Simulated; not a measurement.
## One run on GdTlTe2 (R-3m): U = 1.5 eV on Gd f

Method: DFT, PBE+U, all-electron LAPW, scalar-relativistic.

Command: `dft run input.yaml --threads 2 --pin off --max-ram 6144MiB --backend cpu --events-out ev --progress --plain --runs-dir out`

```yaml
crystal:
  lattice:
    - [2.2461994078, 1.2968438328, 8.1286502263]
    - [-2.2461994078, 1.2968438328, 8.1286502263]
    - [0.0, -2.5936876655, 8.1286502263]
  atoms:
    - { symbol: Gd, position: [0.0, 0.0, 0.0], spin: -7.0 }
    - { symbol: Tl, position: [0.5, 0.5, 0.5] }
    - { symbol: Te, position: [0.7384081, 0.7384081, 0.7384081] }
    - { symbol: Te, position: [0.2615919, 0.2615919, 0.2615919] }
magnetization:
  spin_polarized: true
kpoints:
  mp_grid: { grid: [7, 7, 7] }
scf:
  occupations: { method: fermi_dirac, width: 0.05 }
hamiltonian:
  xc: pbe
  pseudopotentials: { kind: all_electron, lapw: { basis_error: 0.001 } }
  hubbard: { sites: [{ species: Gd, l: f, u_eff: 1.5 }] }
output:
  forces: true
  stress: true
  eigenvalues: true
  hubbard: { sites: [{ species: Gd, l: f }] }
  populations: true
```

Log:

```
Gd: projections on atomic orbitals take those of the free atom 1s2 2s2 2p6 3s2 3p6 3d10 4s2 4p6 4d10 4f7 5s2 5p6 5d1 6s2, of charge +0.00 (hamiltonian.pseudopotentials.projection_atoms)
Tl: projections on atomic orbitals take those of the free atom 1s2 2s2 2p6 3s2 3p6 3d10 4s2 4p6 4d10 4f14 5s2 5p6 5d10 6s2 6p1, of charge +0.00 (hamiltonian.pseudopotentials.projection_atoms)
Te: projections on atomic orbitals take those of the free atom 1s2 2s2 2p6 3s2 3p6 3d10 4s2 4p6 4d10 5s2 5p4, of charge +0.00 (hamiltonian.pseudopotentials.projection_atoms)
LAPW: plane waves up to 7.267 Å⁻¹, error target 1.0e-3 eV per atom; small_component_spin mean_spin; Te in spheres of 1.514 Å, 24 of its electrons in bands, Dirac shells []; Gd in spheres of 1.615 Å, 34 of its electrons in bands, Dirac shells []; Tl in spheres of 1.615 Å, 35 of its electrons in bands, Dirac shells [] (how accurate: hamiltonian.pseudopotentials.lapw.basis_error, Limitations)
Engine: dft
Pseudopotentials: kind: all_electron
Pseudopotential: Gd, LAPW, valence charge 34, lapw/all_electron/scalar/gaussian/Gd, Koelling and Harmon's equation, gaussian nucleus
Pseudopotential: Tl, LAPW, valence charge 35, lapw/all_electron/scalar/gaussian/Tl, Koelling and Harmon's equation, gaussian nucleus
Pseudopotential: Te, LAPW, valence charge 24, lapw/all_electron/scalar/gaussian/Te, Koelling and Harmon's equation, gaussian nucleus
Functional definition: PBE
  parameter kappa = 0.804
  parameter beta = 0.06672455060314922
  exchange = pbe_x(kappa = kappa, mu = beta*pi^2/3)
  correlation = pbe_c(beta = beta)
Crystal: 4 atoms, lattice volume = 142.071 Å³
Basis set: ecut = 201.1839018123381 eV, 895 PW (Γ), FFT grids on a1−a3, a2−a3, a3, exchange–correlation at level 2
Bands: 75, of which v1, the nominal top of the filled ones, is band 59 counted from 1 (58 counted from 0)
Symmetry: 12 space group operations
Space group: R-3m (ITA 166), of the structure as read, at distance tolerance 5.2e-5 Å
Magnetic group: BNS 166.97 (UNI 1327), of the structure as read, at distance tolerance 5.2e-5 Å
k-points: 44 of 343
Non-local potential: Gd, projectors of the file, none
Non-local potential: Tl, projectors of the file, none
Non-local potential: Te, projectors of the file, none
Initial density: superposition of atomic densities (chi_scale 0.1, normalization cell, long waves kept (reshape's long-wave potential 0.30 eV rms))
Starting moments: Σ|m| = 7 μB on 1 of 4 sites
Initial wavefunctions: plane waves of lowest kinetic energy (no species holds an atomic orbital)
Functional: x = pbe(κ = 0.804, μ = 0.2195149727645171), c = pbe(β = 0.06672455060314922)
iter 1 solved again at ethr=1.28e-3 eV; its pass at ethr=1.00e-1 eV (dr2=1.49e0 eV) is discarded
SCF iter   1: F=—  HF=-1227242.586529 eV  |F-HF|=—  |Δ(HF+E_count)|=         —  Δρ=9.36e-3 (↑9.36e-3 ↓8.34e-3)  dr2=1.49e0  dr2_m=1.48e-3  M=-7.000 μB ∫|m|=7.196 μB  β_m=0.30  ethr=1.28e-3  ⟨swp⟩=2.0  Hψ=40046  notcnv=0
[...]
the basis was enlarged: its passes take 607.8 KiB over the memory plan, 2 of 2 planned eigensolver slots
[...]
SCF iter  10: F=—  HF=-1227242.475731 eV  |F-HF|=—  |Δ(HF+E_count)|=   3.04e-6  Δρ=5.58e-6 (↑5.58e-6 ↓5.23e-6)  dr2=4.38e-7  dr2_m=4.77e-10  M=-6.998 μB ∫|m|=7.143 μB  β_m=0.80  ethr=1.75e-9  ⟨swp⟩=3.0  Hψ=19989  notcnv=0
[...]
  E_smearing   = -0.000613  (= −TS)
  E_closure    = 0.000000  (closes the sum)
  E_atoms      = -1227215.652247  (free atoms, spherical and without spin; not in F)
  Σ components = -1227242.475732   (vs F -1227242.475732, Δ=0.00e0)
  Basis errors (estimates in eV, not in F): energy 3.7e-4 per atom: plane waves 3.3e-4 (1.8e-4 summed), levels above the bands 4.3e-65, relativity 7.3e-8, radial functions 4.8e-5, core shells 8.1e-8; eigenvalues (radial functions only) 4.0e-6; not estimated: angular momenta, meshes, grids; target (lapw.basis_error) 1.0e-3; muffin-tin radii Te 1.514 Å, Gd 1.615 Å, Tl 1.615 Å
--- Forces (eV/Å), atoms counted from 1 ---
  atom   1  Gd    -0.00000000     0.00000000     0.00000000
  atom   2  Tl     0.00000000     0.00000000     0.00000000
  atom   3  Te     0.00000000     0.00000000     0.01714949
  atom   4  Te     0.00000000    -0.00000000    -0.01714949
  max |Σ_I F_I| component: 2.31e-18 eV/Å
--- Stress (GPa, compression-positive) ---
        0.291579       0.000000      -0.000000
        0.000000       0.291579       0.000000
       -0.000000       0.000000       0.438564
  P = ⅓ Tr σ = 0.3406 GPa (3.406 kbar)
--- Band table (eV; the first three rows and the last of 88) ---
  k-point 0 ↑: bands = ["-255.4602", "-255.4527", "-255.4527", "-147.6980", "-147.6980", "-127.0542", "-127.0478", "-127.0478", "-127.0405", "-127.0405", "-115.3097", "-98.6222", "-98.6218", "-98.6189", "-98.6189", "-98.6182", "-98.6181", "-98.6181", "-97.7436", "-97.7436", "-97.7330", "-97.7330", "-97.7330", "-97.7330", "-60.5559", "-60.5559", "-60.5362", "-31.5161", "-25.0813", "-25.0813", "-25. …
  k-point 1 ↑: bands = ["-255.4602", "-255.4527", "-255.4527", "-147.6980", "-147.6980", "-127.0542", "-127.0478", "-127.0478", "-127.0405", "-127.0405", "-115.3097", "-98.6222", "-98.6218", "-98.6189", "-98.6189", "-98.6182", "-98.6181", "-98.6181", "-97.7436", "-97.7436", "-97.7330", "-97.7330", "-97.7330", "-97.7330", "-60.5559", "-60.5559", "-60.5362", "-31.5157", "-25.0815", "-25.0815", "-25. …
  k-point 2 ↑: bands = ["-255.4602", "-255.4527", "-255.4527", "-147.6980", "-147.6980", "-127.0542", "-127.0478", "-127.0478", "-127.0405", "-127.0405", "-115.3097", "-98.6222", "-98.6218", "-98.6189", "-98.6189", "-98.6182", "-98.6181", "-98.6181", "-97.7436", "-97.7436", "-97.7330", "-97.7330", "-97.7330", "-97.7330", "-60.5560", "-60.5559", "-60.5362", "-31.5146", "-25.0816", "-25.0815", "-25. …
  k-point 43 ↓: bands = ["-261.4483", "-261.4340", "-261.4340", "-147.6957", "-147.6957", "-132.9917", "-132.9906", "-132.9906", "-132.9434", "-132.9434", "-115.3092", "-98.6220", "-98.6215", "-98.6187", "-98.6187", "-98.6180", "-98.6179", "-98.6179", "-97.7419", "-97.7419", "-97.7303", "-97.7303", "-97.7303", "-97.7303", "-60.5555", "-60.5555", "-60.5355", "-34.6015", "-25.0775", "-25.0775", "-25 …
Occupation matrices written to <dir>
--- Löwdin populations: 4 sites ---
  site symbol       q [e]    m [muB]
     0     Gd     63.4838    -7.0723
     1     Tl     80.9896     0.0138
     2     Te     52.2201     0.0333
     3     Te     52.2201     0.0333
  spilling = 0.000347 (of n_electrons = 249.000000)
--- Occupation matrices: 1 shell (run DFT+U table (ortho-atomic); ε = 2.00e-2, under-converged) ---
  Gd0 f_4F: site group D3d (-3m)
  Gd0 f_4F up     Tr n = 0.1002  λ = 0.000 0.006 0.006 0.007 0.023 0.023 0.035  [7× z3 0.14 (T1u 0.43) Eu(0.57)]
  Gd0 f_4F dn     Tr n = 6.9976  λ = 0.999 0.999 1.000 1.000 1.000 1.000 1.000  [7× z3 0.14 (T1u 0.43) Eu(0.57)]
  Tr n, λ and their labels are of the run-group-symmetrised matrices; stabiliser: 12 of 24 elements of G0×{1,Θ} (closed), max defect 2.9e-15 at τ = 7.4e-3
```

populations.tsv:

```
# site	symbol	l	j	q_up	q_dn
# orbitals = lowdin
# n_electrons = 249.000000
# spilling = 0.000347
# projection_atom_Gd: 1s2 2s2 2p6 3s2 3p6 3d10 4s2 4p6 4d10 4f7 5s2 5p6 5d1 6s2
# projection_atom_Tl: 1s2 2s2 2p6 3s2 3p6 3d10 4s2 4p6 4d10 4f14 5s2 5p6 5d10 6s2 6p1
# projection_atom_Te: 1s2 2s2 2p6 3s2 3p6 3d10 4s2 4p6 4d10 5s2 5p4
0	Gd	0_1S	-	1.000000	1.000000
0	Gd	0_2S	-	0.999997	0.999997
0	Gd	0_3S	-	0.999954	0.999954
0	Gd	0_4S	-	0.999509	0.999496
0	Gd	0_5S	-	0.992265	0.989738
0	Gd	0_6S	-	0.249743	0.268344
0	Gd	1_2P	-	3.000000	3.000000
0	Gd	1_3P	-	2.999999	2.999999
0	Gd	1_4P	-	2.999977	2.999977
0	Gd	1_5P	-	2.993491	2.996273
0	Gd	2_3D	-	4.999998	4.999999
0	Gd	2_4D	-	4.999963	4.999979
0	Gd	2_5D	-	0.870668	1.026631
0	Gd	3_4F	-	0.100164	6.997642
1	Tl	0_1S	-	1.000000	1.000000
1	Tl	0_2S	-	0.999999	0.999999
1	Tl	0_3S	-	0.999993	0.999993
1	Tl	0_4S	-	0.999938	0.999938
1	Tl	0_5S	-	0.999261	0.999252
1	Tl	0_6S	-	0.965880	0.963642
1	Tl	1_2P	-	3.000000	3.000000
1	Tl	1_3P	-	3.000000	3.000000
1	Tl	1_4P	-	2.999994	2.999994
1	Tl	1_5P	-	2.999398	2.999397
1	Tl	1_6P	-	0.539402	0.527901
1	Tl	2_3D	-	5.000000	5.000000
1	Tl	2_4D	-	5.000000	5.000000
1	Tl	2_5D	-	4.997807	4.997782
1	Tl	3_4F	-	7.000000	7.000000
2	Te	0_1S	-	0.999999	0.999999
2	Te	0_2S	-	0.999972	0.999972
2	Te	0_3S	-	0.999590	0.999596
2	Te	0_4S	-	0.994920	0.995000
2	Te	0_5S	-	0.863911	0.863129
2	Te	1_2P	-	3.000000	3.000000
2	Te	1_3P	-	2.999984	2.999984
2	Te	1_4P	-	2.998492	2.998535
2	Te	1_5P	-	2.271181	2.238466
[...]
```

Site moments (μB): Gd1 -7.02, Tl2 0.01, Te3 0.02, Te4 0.02. Cell moment -7.00 μB.

The magnetic group in the log treats spin as a scalar label, without spin–orbit coupling.

Spin–orbit coupling is left out although heavy atoms are present. With open f shells a run can end in a state that isn't the lowest. None of this fixes the real material's magnetic order: only patterns that fit the cell were computed, without spin fluctuations and on one mesh and smearing, with a functional that can overstate moments.

It took 96 s on 2 threads of Intel(R) Xeon(R) Platinum 8259CL CPU @ 2.50GHz (Skylake/Cascade Lake), with other jobs on the host, peak memory 1.3 GiB.
